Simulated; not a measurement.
ScGa3: the effect of functional

ScGa3:

```
Ga Sc
1.0
     4.09500    0.00000    0.00000
     0.00000    4.09500    0.00000
     0.00000    0.00000    4.09500
Ga Sc
3 1
Direct
  0.50000 0.50000 0.00000
  0.50000 0.00000 0.50000
  0.00000 0.50000 0.50000
  0.00000 0.00000 0.00000
```

Alike in all runs:

| Property | Result |
| --- | --- |
| Program | unnamed code |
| Task | band structure |
| Potentials or basis | built-in PAW |
| k mesh | 4 × 4 × 4 |
| Occupations | fermi-dirac, width 0.05 eV |
| Spin | no spin polarisation |

Question: One run gave: pressure -1.5 GPa. Which functional did it use?
A. LDA
B. r2SCAN
C. PBEsol

Answer: C.

```tsv
functional	cutoff	pressure (GPa)
LDA	420 eV	-4.5
PBEsol	420 eV	-1.5
r2SCAN	500 eV	0.2
```

Caveats: all runs use coarse meshes; the PAW data sets come from PBE, with cores solved anew for the run's functional, which leaves a small shift of forces and pressure.

Not every run made on this cell is shown here.

Wall time of the runs with 4 atoms in the input: PBEsol band structure, 2.7 s; LDA band structure, 4.1 s; r2SCAN band structure, 5.1 s. They ran on 2 threads of Arm Neoverse V2. The times give a sense of scale, and aren't a controlled comparison. The hosts were shared, and the program was a development build.
